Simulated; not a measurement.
NiI2: what changed settings do

All trials start from this input:

```yaml
crystal:
  lattice:
    - [1.9475002278, 1.1243897808, 6.54333]
    - [-1.9475002278, 1.1243897808, 6.54333]
    - [0.0, -2.2487795616, 6.54333]
  atoms:
    - { symbol: Ni, position: [0.0, 0.0, 0.0], spin: 2.0 }
    - { symbol: I, position: [0.25, 0.25, 0.25] }
    - { symbol: I, position: [0.75, 0.75, 0.75] }
basis:
  ecutwfc: 420
kpoints:
  mp_grid: { grid: [6, 6, 6] }
hamiltonian:
  xc: pbe
scf:
  occupations: { method: gaussian, width: 0.1 }
  lower_state_search: "off"
output:
  forces: true
  stress: true
  eigenvalues: true
  populations: true
magnetization:
  spin_polarized: true
```

Command:

```bash
dft run input.yaml --threads 1 --pin off --max-ram 1331MiB --backend cpu --events-out ev --progress --plain --runs-dir out
```

The run converges in 15 SCF iterations on 32 irreducible k-points: pressure -0.21 GPa, largest force 0.806 eV/Å, cell moment 1.98 μB.

Settings here are deliberately varied, not converged. Each trial's input is given as a difference from the reference's; energies are extrapolated to zero smearing where there is one, and pressure is positive in compression. Charged cells sit in a uniform background, and their pressures hang on that convention.

**Question.** Trial 1:

```diff
 crystal:
   atoms:
-    - { symbol: Ni, position: [0.0, 0.0, 0.0], spin: 2.0 }
+    - { symbol: Ni, position: [0.0, 0.0, 0.0] }
 kpoints:
-  mp_grid: { grid: [6, 6, 6] }
+  mp_grid: { grid: [3, 3, 3] }
 scf:
-  lower_state_search: "off"
 output:
-  populations: true
 magnetization:
+  initial_magnetization: 3.0
+  spin_locking: { lock_magnetization: hard }
```

What happens?

**Answer.** The run converges in 13 SCF iterations on 6 irreducible k-points: energy 646 meV per atom above the reference, pressure 1.19 GPa, largest force 0.267 eV/Å, no gap, cell moment 3.00 μB. It warns that the SCF threshold is loose for the stress.

**Question.** Trial 2:

```diff
 crystal:
   atoms:
-    - { symbol: Ni, position: [0.0, 0.0, 0.0], spin: 2.0 }
+    - { symbol: Ni, position: [0.0, 0.0, 0.0] }
 basis:
-  ecutwfc: 420
+  ecutwfc: "31 Ry"
 kpoints:
-  mp_grid: { grid: [6, 6, 6] }
+  mp_grid: { kspacing: 0.91 }
 hamiltonian:
-  xc: pbe
+  xc: pbesol
 scf:
-  occupations: { method: gaussian, width: 0.1 }
-  lower_state_search: "off"
+  occupations: { method: fixed }
+  max_iter: 300
 output:
-  populations: true
+  efg: {}
-magnetization:
-  spin_polarized: true
```

What does the program give?

**Answer.** The run converges in 9 SCF iterations on 6 irreducible k-points: pressure -4.08 GPa, largest force 1.191 eV/Å, no gap. It warns that bands overlap at the filling; that field gradients leave spin–orbit coupling out; that the bands looked metallic on the way.

**Question.** Trial 3 (origin moved):

```diff
 crystal:
   atoms:
-    - { symbol: Ni, position: [0.0, 0.0, 0.0], spin: 2.0 }
-    - { symbol: I, position: [0.25, 0.25, 0.25] }
-    - { symbol: I, position: [0.75, 0.75, 0.75] }
+    - { symbol: Ni, position: [0.973, 0.474, 0.943] }
+    - { symbol: I, position: [1.223, 0.724, 1.193] }
+    - { symbol: I, position: [1.723, 1.224, 1.693] }
 kpoints:
-  mp_grid: { grid: [6, 6, 6] }
+  mp_grid: { grid: [3, 3, 3] }
 hamiltonian:
-  xc: pbe
+  xc: lda
+  hubbard: { sites: [{ species: Ni, l: d, u: 8.3, j: 0.84 }] }
 scf:
-  lower_state_search: "off"
+  n_extra_bands: 1
 output:
-  stress: true
+  stress: false
-  populations: true
-magnetization:
-  spin_polarized: true
```

What happens?

**Answer.** The run converges in 14 SCF iterations on 6 irreducible k-points: largest force 1.261 eV/Å, no gap. It warns that the count of filled bands differs between k-points. Under a U the state reached may not be the lowest.

**Question.** Trial 4:

```diff
 crystal:
   atoms:
-    - { symbol: Ni, position: [0.0, 0.0, 0.0], spin: 2.0 }
-    - { symbol: I, position: [0.25, 0.25, 0.25] }
-    - { symbol: I, position: [0.75, 0.75, 0.75] }
+    - { symbol: Ni, position: [0.0, 0.0, 0.0], spin: 1.41 }
+    - { symbol: I, position: [0.25, 0.25, 0.25], spin: 0.25 }
+    - { symbol: I, position: [0.75, 0.75, 0.75], spin: 0.25 }
 kpoints:
-  mp_grid: { grid: [6, 6, 6] }
+  mp_grid: { grid: [1, 1, 4] }
 hamiltonian:
-  xc: pbe
+  xc: lda
```

What does the program give?

**Answer.** The run converges in 20 SCF iterations on 3 irreducible k-points: pressure 3.45 GPa, largest force 1.099 eV/Å, cell moment 1.96 μB. It warns that the mesh lowers the symmetry.

**Question.** Trial 5:

```diff
 crystal:
   atoms:
-    - { symbol: Ni, position: [0.0, 0.0, 0.0], spin: 2.0 }
+    - { symbol: Ni, position: [0.0, 0.0, 0.0], spin: 0.1 }
 kpoints:
-  mp_grid: { grid: [6, 6, 6] }
+  mp_grid: { grid: [3, 3, 3] }
```

What happens?

**Answer.** The run converges in 34 SCF iterations on 6 irreducible k-points: energy 41.3 meV per atom above the reference, pressure 0.43 GPa, largest force 0.831 eV/Å, cell moment 1.98 μB.

**Question.** Trial 6:

```diff
 crystal:
   atoms:
-    - { symbol: Ni, position: [0.0, 0.0, 0.0], spin: 2.0 }
-    - { symbol: I, position: [0.25, 0.25, 0.25] }
-    - { symbol: I, position: [0.75, 0.75, 0.75] }
+    - { symbol: Ni, position: [0.0, 0.0, 0.0], spin: 1.41 }
+    - { symbol: I, position: [0.25, 0.25, 0.25], spin: 0.25 }
+    - { symbol: I, position: [0.75, 0.75, 0.75], spin: 0.25 }
+total_charge: -1
 kpoints:
-  mp_grid: { grid: [6, 6, 6] }
+  mp_grid: { kspacing: 0.83 }
 output:
+  dos: { method: smearing }
```

How does this run end?

**Answer.** The run converges in 15 SCF iterations on 6 irreducible k-points: pressure 1.84 GPa (with the neutralising background of the charged cell), largest force 0.469 eV/Å, no gap, cell moment 1.00 μB.

Wall time of the runs with 3 atoms in the input: LDA single point, 6.5 s; LDA+U single point, 6.5 s; PBEsol single point, 6.8 s; PBE single point (4 runs), 8.1 to 31 s each. They ran on one thread (processor not recorded). This isn't a like-for-like benchmark. The program was a development build.
